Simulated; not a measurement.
An input (plane waves, PAW) for InTe that has something wrong with it:

```yaml
crystal:
  lattice:
    - [0.0, 3.1413913772, 3.1413913772]
    - [3.1413913772, 0.0, 3.1413913772]
    - [3.1413913772, 3.1413913772, 0.0]
  atoms:
    - { symbol: In, position: [0.0, 0.0, 0.0] }
    - { symbol: Te, position: [0.5, 0.5, 0.5] }
basis:
  ecutwfc: 420
  ecutrho_ratio: 4
kpoints:
  mp_grid: { grid: [10, 10, 10] }
hamiltonian:
  xc: pbe
scf:
  occupations: { method: gaussian, width: 0.05 }
  max_iter: 50
output:
  forces: true
  STRESS: true
```

Launched as:
```sh
dft run input.yaml --threads 2 --pin off --max-ram 2662MiB --backend cpu --events-out ev --progress --plain --runs-dir out
```

Q: What is wrong with it?

A: A misspelt key. Against the sound input: output.stress: "stress" → "STRESS" (the cap on iterations is only a precaution).

What the program printed:

```
Error: YAML parse error: error: line 21 column 3: unknown field `STRESS`, expected one of write_density, write_potential, write_potential_components, volumetric_format, write_bands, fatbands, populations, hubbard, elf, band_densities, bader, dos, optics, efg, charged_corrections, wannier, polarization, topological_invariants, transmission, current_voltage, crpa, pair_interaction, rpa_energy, embedding, core_levels, xc_energy_on_converged_density, boltztrap, local_orbitals, orbitals, eigenstates, states_by_energy, atomic_orbital_hamiltonian, active_space, given_orbital_levels, support_matrices, forces, stress, cutoff_correction, eigenvalues, band_residual_tolerance, publish_guard_bands
  --> <input>:21:3
   |
```

The input was refused before any iteration. Cost: 0.02 s on 2 threads of Arm Neoverse V2, on a shared host, peak memory 0.022 GiB. The run before the change (PBE, 420 eV, 10×10×10 mesh) gave:

```tsv
run	P (GPa)	gap on the mesh (eV)	cell moment (μB)	largest force component (eV/Å)
sound	0.0	metal	–	0.000
```

The chain of runs began from a cell as deposited in COD, expanded in volume.

Of that run: The cell is a metal with an odd number of electrons, and spin polarisation wasn't tried.
